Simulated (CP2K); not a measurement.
Input of a CP2K 2026.2 run:

Contents of tan_scf.inp:

```
&GLOBAL
  PROJECT tan_scf
  RUN_TYPE ENERGY_FORCE
  PRINT_LEVEL LOW
&END GLOBAL
&FORCE_EVAL
  METHOD QS
  STRESS_TENSOR ANALYTICAL
  &DFT
    BASIS_SET_FILE_NAME BASIS_MOLOPT_UZH
    POTENTIAL_FILE_NAME POTENTIAL_UZH
    &MGRID
      CUTOFF 450
      REL_CUTOFF 60
      NGRIDS 5
    &END MGRID
    &QS
      METHOD GPW
      EPS_DEFAULT 1.0E-10
    &END QS
    &KPOINTS
      SCHEME MONKHORST-PACK 10 10 6
      GAMMA_CENTERED T
      SYMMETRY T
      SYMMETRY_BACKEND SPGLIB
    &END KPOINTS
    &SCF
      SCF_GUESS ATOMIC
      EPS_SCF 1.0E-6
      MAX_SCF 100
      ADDED_MOS 20
      CHOLESKY OFF
      EPS_EIGVAL 1.0E-7
      &DIAGONALIZATION ON
        ALGORITHM STANDARD
      &END DIAGONALIZATION
      &MIXING ON
        METHOD BROYDEN_MIXING
        ALPHA 0.4
        BETA 1.5
        NBUFFER 8
      &END MIXING
      &SMEAR ON
        METHOD FERMI_DIRAC
        ELECTRONIC_TEMPERATURE [K] 580.226
      &END SMEAR
    &END SCF
    &XC
      &XC_FUNCTIONAL PBE
      &END XC_FUNCTIONAL
    &END XC
    &PRINT
      &KPOINTS ON
      &END KPOINTS
      &MULLIKEN ON
      &END MULLIKEN
      &MO ON
        ENERGIES T
        OCCUPATION_NUMBERS T
        &EACH
          QS_SCF 0
        &END EACH
        ADD_LAST NUMERIC
      &END MO
      &LOWDIN ON
      &END LOWDIN
      &HIRSHFELD ON
        SHAPE_FUNCTION DENSITY
      &END HIRSHFELD
      &E_DENSITY_CUBE ON
        STRIDE 1
      &END E_DENSITY_CUBE
      &V_HARTREE_CUBE ON
        STRIDE 1
      &END V_HARTREE_CUBE
      &ELF_CUBE ON
        STRIDE 1
      &END ELF_CUBE
    &END PRINT
  &END DFT
  &SUBSYS
    &CELL
      A 3.0500020400 0.0000000000 0.0000000000
      B -1.5250010200 2.6413792500 0.0000000000
      C 0.0000000000 0.0000000000 4.9400015300
      PERIODIC XYZ
    &END CELL
    &COORD
      SCALED
      Ta  0.3333333333 0.6666666667 0.0000000000
      Ta  0.6666666667 0.3333333333 0.5000000000
      N   0.3333333333 0.6666666667 0.3850000000
      N   0.6666666667 0.3333333333 0.8850000000
    &END COORD
    &KIND Ta
      BASIS_SET TZVP-MOLOPT-PBE-GTH-q13
      POTENTIAL GTH-PBE-q13
    &END KIND
    &KIND N
      BASIS_SET TZVP-MOLOPT-PBE-GTH-q5
      POTENTIAL GTH-PBE-q5
    &END KIND
    &PRINT
      &ATOMIC_COORDINATES ON
      &END ATOMIC_COORDINATES
      &CELL ON
      &END CELL
    &END PRINT
  &END SUBSYS
  &PRINT
    &FORCES ON
    &END FORCES
    &STRESS_TENSOR ON
    &END STRESS_TENSOR
  &END PRINT
&END FORCE_EVAL
```

Potentials or basis: POTENTIAL_UZH Ta GTH-PBE-q13, N GTH-PBE-q5; TZVP-MOLOPT-PBE-GTH basis.

Command:

```bash
$ OMP_NUM_THREADS=1 cp2k.psmp -i tan_scf.inp -o tan_scf.out
```

Q: Estimate the band gap on the k mesh.

A: None (metal or under the smearing width).

Q: Predict the largest force.

A: 2.317 eV/Å.

Q: What does it give for the Mulliken charges?

A: Ta +0.36; N -0.36 e.

Q: What does it give for the pressure?

A: 128.0 GPa.

Forces on the atoms (eV/Å):
```
Ta   0.000  0.000  2.317
Ta   0.000  0.000  2.317
N    0.000  0.000 -2.295
N    0.000  0.000 -2.295
```

Caveat: the pressure on the cell as given is tens of GPa; the basis of atomic orbitals isn't converged, which shifts pressures, moduli and gaps; forces of over 1 eV/Å show positions far from the minimum, so gaps and moduli don't describe the material at rest. The run has no spin-orbit coupling, so splittings on Ta are missing.

The PBE single point behind this (4 atoms in its input) took 2.5 min on one thread of Arm Neoverse V2. The host was shared, so the time is rough.
